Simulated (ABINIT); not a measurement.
Wanted: the native input for an ABINIT 10.8.3 (patched build) run.

```yaml
Task: single point
Functional: PBE
Potentials_or_basis: JTH PAW PBE v2.0
Cutoff: 435 eV
k_mesh: 9 × 9 × 9
Occupations: fermi-dirac, width 0.05 eV
Spin: no spin polarisation
Fine-grid_cutoff: 870.764 eV
Exchange_and_correlation_inside_the_PAW_spheres: full angular mesh (pawxcdev 0, this build's default; the released program takes 1)
```

AlIr:

```
Ir Al
1.0
     2.99455    0.00000    0.00000
     0.00000    2.99455    0.00000
     0.00000    0.00000    2.99455
Ir Al
1 1
Direct
  0.51315 0.50354 0.48606
  0.01366 0.99960 0.00045
```

The cell comes from a database or a generator and needn't be the stable form of this composition.

The cell isn't the ideal one: atoms moved at random, drawn with an rms of 0.05 Å.

The input as run:

run.abi

```
# Pseudopotentials
pp_dirpath "./"
pseudos "Ir.GGA_PBE-JTH.xml, Al.GGA_PBE-JTH.xml"

# Structure
acell 5.6588885317 5.6588885317 5.6588885317
rprim
     1.0000000000     0.0000000000     0.0000000000
     0.0000000000     1.0000000000     0.0000000000
     0.0000000000     0.0000000000     1.0000000000
ntypat 2
znucl 77 13
natom 2
typat 1 2
xred
     0.5131490000     0.5035390000     0.4860590000
     0.0136630000    -0.0003960000     0.0004510000
chkprim 0
chksymtnons 0
tolsym 1.0e-6

# Plane-wave basis
ecut 16.0
pawecutdg 32.0

# k points
kptopt 1
ngkpt 9 9 9
nshiftk 1
shiftk 0.0 0.0 0.0

# Exchange and correlation
ixc 11

# Bands and occupations
nband 13
occopt 3
tsmear 0.05 eV

# SCF cycle
nstep 100
tolvrs 1.0e-9

# Output
iomode 3
prtwf 0
prtden 0
prteig 0
prtebands 0
enunit 1
```

Potentials or basis: JTH PAW PBE v2.0.

Command:

```sh
$ abinit run.abi > log 2>&1
```

It gave:

```
Pressure                                              : 4.8 GPa
Largest force                                         : 0.340 eV/Å
Band gap on the k mesh                                : none (metal or under the smearing width)
Valence electrons inside the program's atomic spheres : Ir 13.68; Al 0.81
```

Run time: 60 s on 1 thread of Arm Neoverse V2, with other jobs on the host, peak memory 0.18 GiB.
